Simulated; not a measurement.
# TiH8N2F6: do the settings matter for the field gradients?

Cell: a Materials Project structure (computed, not necessarily an observed phase), atoms as given.

```cif
data_TiH8N2F6
_symmetry_space_group_name_H-M 'P-3m1'
_symmetry_Int_Tables_number 164
_cell_length_a 5.8783
_cell_length_b 5.8783
_cell_length_c 4.6241
_cell_angle_alpha 90.000
_cell_angle_beta 90.000
_cell_angle_gamma 120.000
loop_
_atom_site_label
_atom_site_type_symbol
_atom_site_symmetry_multiplicity
_atom_site_Wyckoff_symbol
_atom_site_fract_x
_atom_site_fract_y
_atom_site_fract_z
Ti Ti 1 a 0.0000 0.0000 0.0000
H2 H 2 d 0.3333 0.6667 0.0879
H4 H 6 i 0.2391 0.4783 0.3862
N N 2 d 0.3333 0.6667 0.3088
F F 6 i 0.1519 0.8481 0.7700
```

One atom of each set is listed.

Reference run. All values are calculated (DFT, PBE, plane waves and PAW, scalar-relativistic, 420 eV cutoff, Γ-centred 4×4×5 k-points, Fermi–Dirac smearing 0.02 eV), not measured.

Q: The input is changed as follows: `accuracy`: not typed → low; `hamiltonian.hubbard`: not typed → {sites: [{species: Ti, l: d, u_eff: 8.0}], double_counting: fll}; `crystal.symmetry`: not typed → {detect: false}. What happens to V_zz (10²¹ V/m²) and η?

A: 

```json
{"site": "Ti", "V_zz reference": "0.65", "η reference": "0.00", "V_zz changed": "0.70", "η changed": "0.00"}
{"site": "H2", "V_zz reference": "3.26", "η reference": "0.00", "V_zz changed": "3.26", "η changed": "0.00"}
{"site": "H4", "V_zz reference": "3.15", "η reference": "0.01", "V_zz changed": "3.14", "η changed": "0.01"}
{"site": "N", "V_zz reference": "0.47", "η reference": "0.00", "V_zz changed": "0.47", "η changed": "0.00"}
{"site": "F", "V_zz reference": "4.42", "η reference": "0.08", "V_zz changed": "6.33", "η changed": "0.07"}
```

The largest change of V_zz is on F, from 4.42 to 6.33. In per cent, |V_zz| changes by +9 on Ti, 0 on H, +43 on F (all sites that start above 0.5). At these positions the changed run has forces up to 0.5 eV/Å, so its atoms aren't at their own equilibrium. SCF iterations: 7 and 10. In the changed run the accuracy preset is low, so its values aren't converged ones.

On the reference run: At this cell the principal stresses reach 5 GPa in size with PBE, which can matter for small gradients. The largest force is 0.3 eV/Å, so the atoms aren't at the calculated equilibrium and relaxing them would move these values. The lattice is static: at room temperature ammonium may turn and average the couplings of its hydrogen.

Time and hardware: of two timed runs behind this (inputs of 17 atoms), the shorter took 9.3 s of wall time and the longer 53 s, on one thread of Arm Neoverse V1. Launch command: `dft run input.yaml --threads 1 --pin off --max-ram 2560MiB --backend cpu --events-out ev --progress --plain --runs-dir out`. The hosts were shared, and the program was a development build.
